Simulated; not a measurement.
N on a C site in SiC

The calculation used DFT PBE, scalar-relativistic, plane waves, PAW. Settings: 420 eV cutoff, 2×2×2 k-mesh, shifted by half a step, Gaussian smearing of 0.01 eV, collinear spin in charge 0 alone.

Host crystal, relaxed:

```cif
data_structure
_symmetry_space_group_name_H-M 'P 1'
_symmetry_Int_Tables_number 1
_cell_length_a 3.0941
_cell_length_b 3.0941
_cell_length_c 10.1293
_cell_angle_alpha 90.000
_cell_angle_beta 90.000
_cell_angle_gamma 120.000
_cell_volume 83.98
loop_
_atom_site_label
_atom_site_type_symbol
_atom_site_fract_x
_atom_site_fract_y
_atom_site_fract_z
_atom_site_occupancy
Si1 Si 0.66667 0.33333 0.93784 1
Si2 Si 0.33333 0.66667 0.43784 1
Si3 Si 0.00000 0.00000 0.68790 1
Si4 Si 0.00000 0.00000 0.18790 1
C1 C 0.66667 0.33333 0.74981 1
C2 C 0.33333 0.66667 0.24981 1
C3 C 0.00000 0.00000 0.50045 1
C4 C 0.00000 0.00000 0.00045 1
```

Supercell of 64 atoms, rows in host cell vectors: 1 -2 0; -3 -2 0; 0 0 -1. Atoms relax at the host's cell from a start displaced at random by 0.06 Å near the defect, so other minima may exist. The cell is small, so energies carry finite-size errors of tenths of an eV. The host's Kohn–Sham gap is 2.22 eV. Atoms are taken from and returned to the elements' standard states. Charged cells are corrected for image charges with the computed static dielectric tensor (mean 10.6) and aligned with the host's potential at far atoms (alignment terms reach 0.01 eV). No band-filling term is added, and the Fermi level counts from the host's valence band top.

Starting moments were lost in some runs.

Defect: N on a C site at (0.667, 0.333, 0.750) of the host cell.

Task: What is the formation energy of the neutral defect?

Result: 0.40 eV.

Task: Does the neutral defect carry a moment, and how do its surroundings relax?

Result: It adds no moment. The nearest neighbours before are 3 Si at 1.89 Å, 1 Si at 1.91 Å; after relaxation the atoms near the site are 1 Si at 1.91 Å, 2 Si at 1.92 Å, 1 Si at 1.93 Å; the largest move is 0.03 Å.

Task: Charges +1, 0 were computed. Which is stable where in the gap?

Result: Among the charges computed the stable one is +1 at the valence band top and stays so across the gap. In charge 0 the extra carrier would gain by moving to a band edge of the host, so it isn't bound in the gap. In charge 0 the cell has partly filled bands: a level of the defect may be part filled, the carrier may sit in the host's bands, or levels may cross between the k points, so transitions that involve it are doubtful. Other sites of the defect weren't tried. Levels between neighbouring charges: (+1/0) 2.46 eV.

Cost: 3 runs of about 30 core-minutes in all, on Arm Neoverse V2 (shared hosts).